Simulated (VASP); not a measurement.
Wanted: the native input for a VASP 6.6.1 run.

```
Task                   : single point
Functional             : PBE
Potentials or basis    : VASP PAW PBE potentials, release 64 (Mg, Ge_d)
Cutoff                 : 520 eV
k mesh                 : 10 × 10 × 10
Occupations            : gaussian, width 0.1 eV
Spin                   : no spin polarisation
Dipole correction      : no
Further INCAR settings : ALGO = Fast; EDIFF = 1e-07; NBANDS = 30
```

The structure of MgGe3 lies in POSCAR:

```
MgGe3
1.0
    4.3909082202      0.0000000000      0.0000000000
    0.0000000000      4.3909082202      0.0000000000
    0.0000000000      0.0000000000      4.3909082202
Mg Ge
1 3
Direct
    0.0000000000      0.0000000000      0.0000000000
    0.0000000000      0.5000000000      0.5000000000
    0.5000000000      0.0000000000      0.5000000000
    0.5000000000      0.5000000000      0.0000000000
```

The cell comes from a database or a generator and needn't be the stable form of this composition.

The cell isn't the ideal one: Zn replaced by Mg, lengths x 1.024, strained and moved within the space group.

The input as run:

INCAR

```
SYSTEM = MgGe3
ALGO = Fast ; EDIFF = 1E-7
ENCUT = 520 ; GGA = PE
ISIF = 2 ; ISMEAR = 0
LASPH = .TRUE. ; LCHARG = .TRUE.
LELF = .TRUE. ; LREAL = .FALSE.
LVHAR = .TRUE. ; LWAVE = .FALSE.
NBANDS = 30 ; NELM = 100
PREC = Accurate ; SIGMA = 0.1
```

KPOINTS

```
k-points
0
G
  10 10 10
  0 0 0
```

Potentials or basis: VASP PAW PBE potentials, release 64 (Mg, Ge_d).

Launch:

```console
$ cat potpaw_PBE.64/Mg/POTCAR potpaw_PBE.64/Ge_d/POTCAR > POTCAR
$ mpirun -np 1 vasp_std > vasp.out
```

It gave:

```yaml
Pressure: -4.5 GPa
Band_gap_on_the_k_mesh: none (metal or under the smearing width)
```

Wall time 97 s on 1 thread of AMD EPYC 9R45 96-Core Processor (Zen 5), on a shared host, peak memory 0.25 GiB.
